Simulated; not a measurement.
MgO2:

```xyz
3
Lattice="1.6048 0.9265 3.4940 -1.6048 0.9265 3.4940 0.0000 -1.8530 3.4940" Properties=species:S:1:pos:R:3 pbc="T T T"
Mg    0.0000    0.0000    0.0000
O     0.0000    0.0000    5.9874
O     0.0000    0.0000    4.4945
```

The cell comes from a database or a generator and needn't be the stable form of this composition.

Program: an electronic-structure code. Alike in all runs: potentials or basis all-electron LAPW, scalar-relativistic; no spin polarisation; cell as given; cutoff (eV) 553; basis error allowed 0.002 eV/atom.

**Question.** Order these runs on this cell by their pressure, lowest first.
A. level LDA; k mesh 10 × 10 × 10; smearing fermi-dirac 0.05 eV
B. level PBE; k mesh 6 × 6 × 6; smearing fermi-dirac 0.03 eV
C. level r2SCAN; k mesh 10 × 10 × 10; smearing fermi-dirac 0.05 eV

**Answer.** A (-9.9 GPa), C (-5.3 GPa), B (-0.6 GPa).

Wall-clock times with 3 atoms in the input: PBE single point, 4.9 s; LDA band structure, 15 s; r2SCAN band structure, 16 s. They ran on 2 threads of Arm Neoverse V2. Each time covers all that its run computed. The hosts were shared with other jobs. The program was a development build.
